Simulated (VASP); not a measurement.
Input of a VASP 6.6.1 run:

File INCAR:

```
PREC     = Accurate       # precision mode
ENCUT    = 520            # plane-wave cutoff, eV
EDIFF    = 1E-7           # SCF threshold, eV
ISMEAR   = 0              # smearing method
SIGMA    = 0.01           # smearing width, eV
LREAL    = F              # projectors in reciprocal space
LASPH    = T              # aspherical terms in the spheres
NELM     = 80             # most SCF steps
ALGO     = Normal         # electronic algorithm
ISIF     = 2              # what is computed and relaxed
LWAVE    = F              # write WAVECAR
LCHARG   = F              # write CHGCAR
GGA      = PE             # functional
NBANDS   = 29             # bands
```

Contents of KPOINTS:

```
regular mesh
0
Gamma
  8 8 8
```

POSCAR

```
HfPbO3
1.0
    4.1659310996      0.0000000000      0.0000000000
    0.0000000000      4.1659310996      0.0000000000
    0.0000000000      0.0000000000      4.1659310996
Hf Pb O
1 1 3
Direct
    0.5000000000      0.5000000000      0.5000000000
    0.0000000000      0.0000000000      0.0000000000
    0.0000000000      0.5000000000      0.5000000000
    0.5000000000      0.0000000000      0.5000000000
    0.5000000000      0.5000000000      0.0000000000
```

Potentials or basis: VASP PAW PBE potentials, release 64 (Hf_pv, Pb_d, O).

Launch:

```sh
$ cat potpaw_PBE.64/Hf_pv/POTCAR potpaw_PBE.64/Pb_d/POTCAR potpaw_PBE.64/O/POTCAR > POTCAR
$ mpirun -np 1 vasp_std > vasp.out
```

Predict the pressure.

-1.6 GPa.

Estimate the band gap on the k mesh.

2.39 eV, indirect (least direct gap 2.47 eV).

Caveat: spin-orbit coupling is left out, which as a rule narrows the gap of such compounds by several tenths of an eV. A k mesh can miss the band edges.

The PBE single point behind this (5 atoms in its input) took 78 s on one MPI rank of AMD EPYC 7R13 (Zen 3). The host was shared with other jobs, which can slow a run.
